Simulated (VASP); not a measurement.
A run of VASP 6.6.1 is set up as follows.

The input POSCAR:

```
MgTe
1.0
    4.5200000000      0.0000000000      0.0000000000
   -2.2600000000      3.9144348251      0.0000000000
    0.0000000000      0.0000000000      7.3300000000
Te Mg
2 2
Direct
    0.6666666667      0.3333333333      0.8850000000
    0.3333333333      0.6666666667      0.3850000000
    0.6666666667      0.3333333333      0.5000000000
    0.3333333333      0.6666666667      0.0000000000
```

The input INCAR.step1:

```
PREC = Accurate ; ENCUT = 520
EDIFF = 1E-6 ; ISMEAR = -1
SIGMA = 0.05 ; LREAL = F
LASPH = T ; NELM = 100
ALGO = Fast ; ISIF = 2
LWAVE = F ; LCHARG = T
GGA = CA ; NBANDS = 16
```

Contents of KPOINTS.step1:

```
Automatic mesh
0
Gamma
  7 7 4
```

File INCAR.step2:

```
PREC = Accurate ; ENCUT = 520
EDIFF = 1E-6 ; ISMEAR = 0
SIGMA = 0.05 ; LREAL = F
LASPH = T ; NELM = 100
ALGO = Fast ; ISIF = 2
LWAVE = F ; LCHARG = F
GGA = CA ; NBANDS = 16
ICHARG = 11
```

File KPOINTS.step2:

```
path GMKGALHA,LM,KH
10
line-mode
reciprocal
 0.0000000000  0.0000000000  0.0000000000  G
 0.5000000000  0.0000000000  0.0000000000  M

 0.5000000000  0.0000000000  0.0000000000  M
 0.3333333333  0.3333333333  0.0000000000  K

 0.3333333333  0.3333333333  0.0000000000  K
 0.0000000000  0.0000000000  0.0000000000  G

 0.0000000000  0.0000000000  0.0000000000  G
 0.0000000000  0.0000000000  0.5000000000  A

 0.0000000000  0.0000000000  0.5000000000  A
 0.5000000000  0.0000000000  0.5000000000  L

 0.5000000000  0.0000000000  0.5000000000  L
 0.3333333333  0.3333333333  0.5000000000  H

 0.3333333333  0.3333333333  0.5000000000  H
 0.0000000000  0.0000000000  0.5000000000  A

 0.5000000000  0.0000000000  0.5000000000  L
 0.5000000000  0.0000000000  0.0000000000  M

 0.3333333333  0.3333333333  0.0000000000  K
 0.3333333333  0.3333333333  0.5000000000  H
```

Potentials or basis: VASP PAW LDA potentials, release 64 (Te, Mg).

Run with:

```sh
$ cat potpaw_LDA.64/Te/POTCAR potpaw_LDA.64/Mg/POTCAR > POTCAR
$ cp INCAR.step1 INCAR
$ cp KPOINTS.step1 KPOINTS
$ mpirun -np 1 vasp_std > vasp.out
$ cp INCAR.step2 INCAR
$ cp KPOINTS.step2 KPOINTS
$ mpirun -np 1 vasp_std > vasp.out
```

(1) Estimate the band gap on the k mesh.

(2) Estimate the band gap along the path.

Answers

(1) 2.34 eV, direct.

(2) 2.34 eV, direct.

Caveat: the log is that of the step along the path at fixed density, whose energy, stress, charges and moments have no meaning; spin-orbit coupling is left out, which moves the levels of the heavy elements.

Timing: the LDA band structure behind this (4 atoms in its input) took 2.3 min of wall time on one MPI rank of Intel Xeon Platinum 8259CL (Skylake/Cascade Lake). The host was shared, so the time is rough.
